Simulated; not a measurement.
The system is YbB6.

```
CELL_PARAMETERS angstrom
4.14440 0.00000 0.00000
0.00000 4.14440 0.00000
0.00000 0.00000 4.22729
ATOMIC_POSITIONS crystal
Yb 0.00000 0.00000 0.00000
B 0.50000 0.50000 0.79300
B 0.50000 0.50000 0.20700
B 0.50000 0.79300 0.50000
B 0.79300 0.50000 0.50000
B 0.50000 0.20700 0.50000
B 0.20700 0.50000 0.50000
```

The cell isn't the ideal one: strained by +2 %.

```yaml
Program: an electronic-structure code
Task: relaxation of the atoms
Functional: PBE
Potentials_or_basis: built-in PAW
Cutoff: "420 eV (not typed: the program's choice for these potentials)"
k_mesh: 5 × 5 × 5
Occupations: fermi-dirac, width 0.05 eV
Spin: collinear spin, ferromagnetic start
Starting_moments: "[1.0, 0.0, 0.0, 0.0, 0.0, 0.0, 0.0] μB"
```

At the start: volume 10.37 Å³/atom.

Task: Where does the relaxation end?

Result: Over 4 steps the energy falls by 15.1 meV/atom; space group P4/mmm (No. 123, to 0.05 Å); moment 0.00 μB per cell.

Step by step:
| step | energy change (eV) | largest force (eV/Å) |
| --- | --- | --- |
| 1 | 0.0000 | 1.5452 |
| 2 | -0.0728 | 0.8386 |
| 3 | -0.1054 | 0.0089 |
| 4 | -0.1054 | 0.0094 |

Final structure:
```cif
data_structure
_symmetry_space_group_name_H-M 'P 1'
_symmetry_Int_Tables_number 1
_cell_length_a 4.1444
_cell_length_b 4.1444
_cell_length_c 4.2273
_cell_angle_alpha 90.000
_cell_angle_beta 90.000
_cell_angle_gamma 90.000
_cell_volume 72.61
loop_
_atom_site_label
_atom_site_type_symbol
_atom_site_fract_x
_atom_site_fract_y
_atom_site_fract_z
_atom_site_occupancy
Yb1 Yb 0.00000 0.00000 0.00000 1
B1 B 0.50000 0.50000 0.79837 1
B2 B 0.50000 0.50000 0.20163 1
B3 B 0.50000 0.79905 0.50000 1
B4 B 0.79905 0.50000 0.50000 1
B5 B 0.50000 0.20095 0.50000 1
B6 B 0.20095 0.50000 0.50000 1
```

Caveat: without U or exact exchange the f levels are misplaced, which can shift volumes; the starting moments weren't kept; the thresholds are loose for stress.

Time and hardware: the PBE relaxation behind this (7 atoms in its input) took 7.9 s of wall time on 4 threads of Arm Neoverse V2, with a peak memory of 0.42 GiB. The command was `dft run input.yaml --threads 4 --pin off --max-ram 11264MiB --backend cpu --events-out ev --progress --plain --runs-dir out`. The host was shared, and the program was a development build.
